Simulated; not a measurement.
**InSb: how the k-point mesh moves the results**

Theory: DFT PBE, scalar-relativistic, plane waves, PAW.

```
In Sb
1.0
     3.02069   -3.07818   -0.02604
     3.01061    3.06817   -0.01597
    -0.04202    0.01001    6.19487
In Sb
2 2
Cartesian
  3.0528 1.2845 1.4073
  2.9995 -1.4559 4.5978
  3.1152 -1.6944 1.5474
  2.8403 1.8404 4.5635
```

```json
{
 "plane-wave cutoff": "420 eV",
 "occupation rule": "Gaussian smearing, 0.1 eV",
 "spin treatment": "unpolarised"
}
```

The atoms stay fixed while the k-point mesh is varied. ΔE is the energy extrapolated to zero smearing, less that of the reference run (8×8×6). The cell was strained and its atoms displaced at random, so that forces don't vanish. The meshes are Γ-centred. Spin–orbit coupling is left out. Pressure is positive in compression.

Times are rough; the reference took 62 s on 1 thread of Arm Neoverse V2 (shared host), peak memory 0.74 GiB.

Problem. One run gave ΔE = 8.40 meV/atom and P = 1.33 GPa. Which k-point mesh did it use, of 1×1×1, 2×2×1, 2×2×2, 4×4×2, 4×4×4, 6×6×4?

Solution. 6×6×4. All runs:

```
 mesh  ΔE (meV/atom) P (GPa) largest change of a force component (eV/Å) irreducible points wall time (s)
1×1×1           1614    25.01                                       1.256                   1           0.96
2×2×1           -197     4.05                                       0.818                   4            1.3
2×2×2            308     5.62                                       0.525                   8              2
4×4×2           45.1     2.01                                       0.095                  20            5.7
4×4×4           55.5     1.82                                       0.243                  36             11
6×6×4           8.40     1.33                                       0.083                  76             23
8×8×6           0.00     1.29                                       0.000                 196             62
```

This form isn't the usual stable structure of the compound.